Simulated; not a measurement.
Runs of the program on AgPt3. Symmetry: Pm-3m, No. 221, cubic system. The conventional cell has a = 3.900 Å, b = 3.900 Å, c = 3.900 Å, α = 90.00°, β = 90.00°, γ = 90.00°. Around Pt (site symmetry 4/mmm) lie 8 Pt at 2.76 Å and 4 Ag at 2.76 Å. Ag (site symmetry m-3m) is surrounded by 12 Pt at 2.76 Å.

```csv
task,level,spin,k mesh,cutoff (eV),atoms under strain,points for each segment of the path,gap on the mesh (eV),pressure (GPa),V0 of scaled cells (Å³/atom),B0 (GPa)
equation of state,r2SCAN,off,7 × 7 × 7,500,-,-,-,-,15.61,(a)
equation of state,LDA,off,7 × 7 × 7,420,-,-,-,-,14.95,261
elastic constants,PBEsol,off,6 × 6 × 6,420,clamped,-,none,8.2,-,-
band structure,PBEsol,"SOC, no magnetisation",7 × 7 × 7,420,-,14,none,(b),-,-
phonons,PBEsol,off,6 × 6 × 6,420,-,-,none,-,-,-
```

Alike in all rows: potentials or basis built-in PAW; cell as given; smearing fermi-dirac 0.05 eV.

**Question.** Estimate the missing entries.

**Answer.** (a) 224; (b) 7.9.

Caveats: the PAW data sets come from PBE, with cores solved anew for the run's functional, which leaves a small shift of forces and pressure (some runs); the PAW data sets were made with another functional, which shifts forces and pressure a little (some runs); the cell is more than 3 GPa from zero pressure, which shifts response properties (some runs); elastic constants of metals need much finer meshes, so these are rough (some runs).

A k mesh can miss the band edges, and rows without SOC leave out spin-orbit coupling on Ag, Pt.

A gap of «none» marks a metal or a gap under the smearing width.

Wall-clock times: LDA equation of state (4 atoms), 13 s; PBEsol elastic-constant run (4 atoms), 14 s; r2SCAN equation of state (4 atoms), 32 s; PBEsol phonon run, 38 s; PBEsol band structure with spin-orbit coupling (4 atoms), 68 s. They ran on 2 threads of Arm Neoverse V1 or Arm Neoverse V2. The times give a sense of scale, and aren't a controlled comparison. The hosts were shared, so the times are rough. The program was a development build.
